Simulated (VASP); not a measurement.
# TiSe2 in VASP: a series of runs

Runs on TiSe2. Level: LDA. Tasks: single point.

The COD entry that gives the cell may itself be a prediction, so a difference from it is no test against experiment.

Program: VASP 6.6.1. These are calculated values, not measurements. Logs are shortened: lines on timing, memory, paths and dates and some standing lists are left out, and cuts for length are marked.

### Step 1. The structure

The cell holds a slab with vacuum, 3 atoms: a = 3.536 Å, b = 3.536 Å, c = 13.064 Å, α = 90.00°, β = 90.00°, γ = 120.00°.

### Step 2. Single point, LDA

INCAR reads:

```
PREC = Accurate ; ENCUT = 400
EDIFF = 1E-7 ; ISMEAR = 0
SIGMA = 0.05 ; LREAL = F
LASPH = T ; NELM = 120
ALGO = Normal ; ISIF = 2
LWAVE = F ; LCHARG = F
LDIPOL = T ; IDIPOL = 3
DIPOL = 0.5 0.5 0.500 ; GGA = CA
NBANDS = 23 ; LVHAR = T
LVACPOTAV = T
```

KPOINTS reads:

```
Automatic mesh
0
Gamma
  9 9 1
```

POSCAR reads:

```
TiSe2
1.0
    3.5360000000      0.0000000000      0.0000000000
   -1.7680000000      3.0622658300      0.0000000000
    0.0000000000      0.0000000000     13.0644416000
Se Ti
2 1
Direct
    0.6666666667      0.3333333333      0.3827182327
    0.3333333333      0.6666666667      0.6172817673
    0.0000000000      0.0000000000      0.5000000000
```

Potentials or basis: VASP PAW LDA potentials, release 64 (Se, Ti_sv).

The run is started by

```sh
> cat potpaw_LDA.64/Se/POTCAR potpaw_LDA.64/Ti_sv/POTCAR > POTCAR
> mpirun -np 1 vasp_std > vasp.out
```

OUTCAR:

```text
PREC = Accurate
   ENCUT = 400
   EDIFF = 1E-7
   ISMEAR = 0
   LREAL = F
   LASPH = T
   NELM = 120
   ISIF = 2
   GGA = CA

 Found     12 irreducible k-points:

 Following reciprocal coordinates:
            Coordinates               Weight
  0.000000  0.000000  0.000000      1.000000
  0.111111  0.000000  0.000000      6.000000
  0.222222  0.000000  0.000000      6.000000
  0.333333 -0.000000  0.000000      6.000000
  0.444444  0.000000  0.000000      6.000000
  0.111111  0.111111  0.000000      6.000000
   k-points           NKPTS =     12   k-points in BZ     NKDIM =     12   number of bands    NBANDS=     23
   number of dos      NEDOS =    301   number of ions     NIONS =      3
   total plane-waves  NPLWV =  51840
   dimension x,y,z NGX =    24 NGY =   24 NGZ =   90
   dimension x,y,z NGXF=    48 NGYF=   48 NGZF=  180
   ions per type =               2   1
   NGX,Y,Z   is equivalent  to a cutoff of  11.28, 11.28, 11.45 a.u.
   NGXF,Y,Z  is equivalent  to a cutoff of  22.57, 22.57, 22.91 a.u.
 SYSTEM =  unknown system
   PREC   = accura    normal or accurate (medium, high low for compatibility)
   ISTART =      0    job   : 0-new  1-cont  2-samecut
   ICHARG =      2    charge: 1-file 2-atom 10-const
   ISPIN  =      1    spin polarized calculation?
   LNONCOLLINEAR =      F non collinear calculations
   LSORBIT =      F    spin-orbit coupling
   LASPH  =      T    aspherical Exc in radial PAW
   ENCUT  =  400.0 eV  29.40 Ry    5.42 a.u.   5.77  5.77 21.30*2*pi/ulx,y,z
   NELM   =    120;   NELMIN=  2; NELMDL= -5     # of ELM steps
   EDIFF  = 0.1E-06   stopping-criterion for ELM
   LREAL  =      F    real-space projection
   EDIFFG = 0.1E-05   stopping-criterion for IOM
   NSW    =      0    number of steps for IOM
   IBRION =     -1    ionic relax: 0-MD 1-quasi-New 2-CG
   NFREE  =      0    steps in history (QN), initial steepest desc. (CG)
   ISIF   =      2    stress and relaxation
   ISYM   =      2    0-nonsym 1-usesym 2-fastsym
   POTIM  = 0.5000    time-step for ionic-motion
   TEBEG  =    0.0;   TEEND  =   0.0 temperature during run
   PSTRESS=    0.0 pullay stress
   NELECT =      24.0000    total number of electrons
   NUPDOWN=      -1.0000    fix difference up-down
   EMIN   =  10.00;   EMAX   =-10.00  energy-range for DOS
   EFERMI =   0.00;   METHOD = LEGACY
   ISMEAR =     0;   SIGMA  =   0.05  broadening in eV -4-tet -1-fermi 0-gaus
   EFERMI_NEDOS =   21; number of points for ismear=-14 and -15
   IALGO  =     38    algorithm
   IMIX   =      4    mixing-type and parameters
     AMIX     =   0.40;   BMIX     =  1.00
     AMIX_MAG =   1.60;   BMIX_MAG =  1.00
  volume/ion in A,a.u.               =      47.15       318.22
  Fermi-wavevector in a.u.,A,eV,Ry     =   0.906282  1.712624 11.175100  0.821347
  Thomas-Fermi vector in A             =   2.029951
   LORBIT       =      0    0 simple, 1 ext, 2 COOP (PROOUT), +10 PAW based schemes
   GGA     = CA    functional components
   LHFCALC =     F    Hartree Fock is set to
   AEXX    =    0.0000 exact exchange contribution
   IVDW    =     0    specifies the selected vdW correction
   LEPSILON=     F    determine dielectric tensor
   LRPA    =     F    only Hartree local field effects (RPA)
 non-spin polarized calculation
 Gauss-broadening in eV      SIGMA  =   0.05
  energy-cutoff  :      400.00
  volume of cell :      141.46
 maximum number of plane-waves:      2581
 NGX is ok and might be reduce to    24
   NGX = 11   NGY = 11   NGZ = 43

 dipolmoment           0.000000      0.000000      0.000000 electrons x Angstroem

 number of electron      24.0000009 magnetization

 dipolmoment           0.000000      0.000000     -0.000000 electrons x Angstroem

 Free energy of the ion-electron system (eV)
  ---------------------------------------------------
  ext. energy  EPLUGINS =         0.00000000
  ---------------------------------------------------
  free energy    TOTEN  =       -20.07367561 eV

  energy without entropy =      -20.07177013  energy(sigma->0) =      -20.07272287

 E-fermi :  -0.9146     XC(G=0):  -5.5050

 val. band max:       -1.1164170158   @ k =   0.1111   0.0000   0.0000
 cond. band min:      -0.8994055718   @ k =   0.4444   0.0000   0.0000
 fundamental gap:      0.2170114441
 Fermi energy:        -0.9146391567

 k-point     1 :       0.0000    0.0000    0.0000
  band No.  band energies     occupation
      1     -57.7795      2.00000
      2     -34.4088      2.00000
      3     -34.3806      2.00000
      4     -34.3806      2.00000
      5     -14.4990      2.00000
      6     -13.5510      2.00000
      7      -5.3373      2.00000
      8      -3.0851      2.00000
      9      -3.0851      2.00000
     10      -2.2272      2.00000
     11      -0.4610      0.00000
     12      -0.4610      0.00000
     13      -0.3697      0.00000
     14      -0.3697      0.00000
     15      -0.0750      0.00000
     16       2.6986      0.00000
     17       2.6986      0.00000
     18       3.7271      0.00000
     19       4.9087      0.00000
     20       5.1106      0.00000
     21       5.6139      0.00000
     22       8.0170      0.00000
     23       8.6416      0.00000

 k-point     2 :       0.1111    0.0000    0.0000
  band No.  band energies     occupation
      1     -57.7786      2.00000
      2     -34.4065      2.00000
      3     -34.3914      2.00000
      4     -34.3830      2.00000
      5     -14.3707      2.00000
      6     -13.4938      2.00000
      7      -5.1766      2.00000
      8      -3.5743      2.00000
      9      -3.0477      2.00000
     10      -1.8753      2.00000
     11      -1.6395      2.00000
     12      -1.1164      2.00000
     13      -0.3373      0.00000
     14       0.2111      0.00000
     15       0.3171      0.00000
     16       2.0842      0.00000
     17       2.5731      0.00000
     18       4.0539      0.00000
     19       5.1029      0.00000
     20       5.9394      0.00000
     21       6.1059      0.00000
     22       8.1916      0.00000
     23       8.3388      0.00000

 k-point     3 :       0.2222    0.0000    0.0000
  band No.  band energies     occupation
      1     -57.7762      2.00000
      2     -34.4187      2.00000
      3     -34.4005      2.00000
      4     -34.3892      2.00000
      5     -14.0187      2.00000
      6     -13.3430      2.00000
      7      -4.7520      2.00000
      8      -4.2603      2.00000
      9      -3.2344      2.00000
     10      -2.9951      2.00000
     11      -1.7539      2.00000
     12      -1.6631      2.00000
     13      -0.5479      0.00000
     14       0.5223      0.00000
     15       0.5841      0.00000
     16       1.6666      0.00000
     17       2.4381      0.00000
     18       4.6896      0.00000
     19       5.5003      0.00000
     20       6.4098      0.00000
     21       6.8483      0.00000
     22       7.9020      0.00000
     23       8.2542      0.00000

 k-point     4 :       0.3333   -0.0000    0.0000
  band No.  band energies     occupation
      1     -57.7735      2.00000
      2     -34.4495      2.00000
      3     -34.3962      2.00000
      4     -34.3938      2.00000
      5     -13.5554      2.00000
      6     -13.1600      2.00000
      7      -5.0508      2.00000
      8      -4.5759      2.00000
      9      -3.9304      2.00000
     10      -3.0519      2.00000
     11      -2.2364      2.00000
     12      -1.9011      2.00000
     13      -0.7775      0.00010
     14       0.5120      0.00000
     15       0.7264      0.00000
     16       2.1393      0.00000
     17       2.4841      0.00000
     18       4.9830      0.00000
     19       5.7709      0.00000
     20       6.0990      0.00000
     21       6.5370      0.00000
     22       7.8301      0.00000
     23       8.3026      0.00000

 k-point     5 :       0.4444    0.0000    0.0000
  band No.  band energies     occupation
      1     -57.7717      2.00000
      2     -34.4695      2.00000
      3     -34.4008      2.00000
      4     -34.3894      2.00000
      5     -13.1975      2.00000
      6     -13.0351      2.00000
      7      -5.8002      2.00000
      8      -4.8562      2.00000
      9      -3.5484      2.00000
     10      -3.1587      2.00000
     11      -2.6516      2.00000
     12      -1.9254      2.00000
     13      -0.8994      0.66656
     14       0.4391      0.00000
     15       0.7848      0.00000
     16       2.5599      0.00000
     17       2.6922      0.00000
     18       4.7338      0.00000
     19       5.1393      0.00000
     20       6.4310      0.00000
     21       6.8105      0.00000
     22       7.6121      0.00000
     23       8.4665      0.00000

 k-point     6 :       0.1111    0.1111    0.0000
  band No.  band energies     occupation
      1     -57.7769      2.00000
      2     -34.4094      2.00000
      3     -34.4025      2.00000
      4     -34.3882      2.00000
      5     -14.1299      2.00000
      6     -13.3897      2.00000
      7      -4.8775      2.00000
      8      -4.0625      2.00000
      9      -3.1137      2.00000
     10      -2.5890      2.00000
     11      -1.9389      2.00000
     12      -1.5999      2.00000
     13      -0.2831      0.00000
     14       0.3399      0.00000
     15       0.5723      0.00000
     16       1.8799      0.00000
     17       2.1690      0.00000
     18       4.5230      0.00000
     19       5.4238      0.00000
     20       6.7538      0.00000
     21       7.0194      0.00000
     22       7.8812      0.00000
     23       8.5398      0.00000

 [... further k-points ...]
[... 5 lines left out ...]
  --------------------------------------------------------------------------------------
  -------------------------------------------------------------------------------------
  Total       -2.1037597     -2.1037597     -1.2078130      0.0000000      0.0000000      0.0000000
  in kB      -23.8265250    -23.8265250    -13.6793130      0.0000000      0.0000000      0.0000000
  external PRESSURE =     -20.4441210 kB  Pullay stress =       0.0000000 kB

 VOLUME and BASIS-vectors are now :
 -----------------------------------------------------------------------------
  energy-cutoff  :      400.00
  volume of cell :      141.46
      direct lattice vectors                 reciprocal lattice vectors
     3.536000000  0.000000000  0.000000000     0.282805430  0.163277791  0.000000000
    -1.768000000  3.062265830  0.000000000     0.000000000  0.326555582  0.000000000
     0.000000000  0.000000000 13.064441600     0.000000000  0.000000000  0.076543647

 POSITION                                       TOTAL-FORCE (eV/Angst)
 -----------------------------------------------------------------------------------
      1.76800      1.02076      5.00000         0.000000      0.000000      0.367697
     -0.00000      2.04151      8.06444        -0.000000      0.000000     -0.367697
      0.00000      0.00000      6.53222        -0.000000      0.000000      0.000000
 -----------------------------------------------------------------------------------
    total drift:                               -0.000000      0.000000      0.000000

  FREE ENERGIE OF THE ION-ELECTRON SYSTEM (eV)
  ---------------------------------------------------
  free  energy   TOTEN  =       -20.0736756120 eV

  energy  without entropy=      -20.0717701324  energy(sigma->0) =      -20.07272287

 vacuum level on the upper side and lower side of the slab         4.728         4.728
```

Run time: 23 s. Hardware: 1 thread of Intel Xeon 6975P-C (Granite Rapids), shared host; peak memory 0.17 GiB.

These settings aren't checked as converged: the numbers below hold their error.

What came out:

```
Free energy                     : -20.0737 eV
Largest force                   : 0.368 eV/Å
Band gap on the k mesh          : none (metal or under the smearing width)
Work function of the upper face : 5.64 eV
Work function of the lower face : 5.64 eV
```

### Step 3. Single point, LDA

This run uses another cell than the first one, of 54.37 Å³/atom, 1.153 times its volume.

INCAR is that of step 2.

KPOINTS is that of step 2.

POSCAR reads:

```
TiSe2
1.0
    3.5360000000      0.0000000000      0.0000000000
   -1.7680000000      3.0622658300      0.0000000000
    0.0000000000      0.0000000000     15.0644416000
Se Ti
2 1
Direct
    0.6666666667      0.3333333333      0.3982889084
    0.3333333333      0.6666666667      0.6017110916
    0.0000000000      0.0000000000      0.5000000000
```

Potentials or basis: VASP PAW LDA potentials, release 64 (Se, Ti_sv).

The run is started by

```sh
> cat potpaw_LDA.64/Se/POTCAR potpaw_LDA.64/Ti_sv/POTCAR > POTCAR
> mpirun -np 1 vasp_std > vasp.out
```

It took 26 s on 1 thread of Intel Xeon 6975P-C (Granite Rapids), shared host; peak memory 0.19 GiB.

These settings aren't checked as converged: the numbers below hold their error.

What came out:

```
Free energy                     : -20.0741 eV
Largest force                   : 0.368 eV/Å
Band gap on the k mesh          : none (metal or under the smearing width)
Work function of the upper face : 5.64 eV
Work function of the lower face : 5.64 eV
```

### Step 4. For comparison

An earlier run on the cell as given: functional PBE; potentials or basis VASP PAW PBE potentials, release 64 (Se, Ti_sv); cutoff 520 eV; k mesh 9 × 9 × 5; occupations fermi-dirac, width 0.05 eV; no spin polarisation.

* Pressure: 1.6 GPa
* Largest force: 0.089 eV/Å
* Band gap on the k mesh: none (metal or under the smearing width)
